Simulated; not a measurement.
The system is BeNi.

```
Ni Be
1.0
     2.58700    0.00000    0.00000
     0.00000    2.58700    0.00000
     0.00000    0.00000    2.58700
Ni Be
1 1
Direct
  0.50000 0.50000 0.50000
  0.00000 0.00000 0.00000
```

The cell comes from a database or a generator and needn't be the stable form of this composition.

Alike in all runs: program unnamed; functional PBEsol; potentials or basis built-in PAW; cutoff 420 eV (not typed: the program's choice for these potentials); k mesh 9 × 9 × 9; occupations fermi-dirac, width 0.05 eV.

Question: Only the start or the spin constraint differs. Which run ends lowest in energy?
A. collinear spin, program default start; fixed moment 0
B. collinear spin, ferromagnetic start of up to 1 μB; fixed moment 1
C. collinear spin, ferromagnetic start of up to 0.2 μB; fixed moment 0.2
D. collinear spin, ferromagnetic start of up to 0.8 μB; fixed moment 0.8
E. collinear spin, ferromagnetic start of up to 0.5 μB; fixed moment 0.5
F. collinear spin, ferromagnetic start of up to 1.2 μB; fixed moment 1.2

Answer: A.

```csv
start,free energy over the lowest (meV/atom),net moment (μB),site or absolute moments (μB),gap
"collinear spin, ferromagnetic start of up to 1.2 μB; fixed moment 1.2",378.8,1.20,Ni +0.91; Be +0.11,-
"collinear spin, ferromagnetic start of up to 0.8 μB; fixed moment 0.8",165.1,0.80,Ni +0.64; Be +0.06,-
"collinear spin, ferromagnetic start of up to 1 μB; fixed moment 1",265.1,1.00,Ni +0.78; Be +0.08,-
"collinear spin, ferromagnetic start of up to 1.5 μB; fixed moment 1.5",597.3,1.50,Ni +1.11; Be +0.15,-
"collinear spin, program default start; fixed moment 0",0.0,0.00,-,-
"collinear spin, ferromagnetic start of up to 0.5 μB; fixed moment 0.5",53.0,0.50,Ni +0.44; Be +0.03,-
"collinear spin, ferromagnetic start of up to 2 μB; fixed moment 2",1162.9,2.00,Ni +1.37; Be +0.24,-
"collinear spin, ferromagnetic start of up to 0.2 μB; fixed moment 0.2",6.4,0.20,Ni +0.17; Be +0.01,-
```

All polarised runs hold their moment fixed, so the table maps the energy against it. A still lower state may exist.

Caveats: the total moment is fixed, so each spin has its own Fermi level.

Run times: 8 timed runs behind this (PBEsol single point; inputs of 2 atoms) took 0.51 to 1.2 s of wall time each (median 0.9 s), on 2 threads of Arm Neoverse V2. Launch command: `dft run input.yaml --threads 2 --pin off --max-ram 5632MiB --backend cpu --events-out ev --progress --plain --runs-dir out`. The hosts were shared, and the program was a development build.
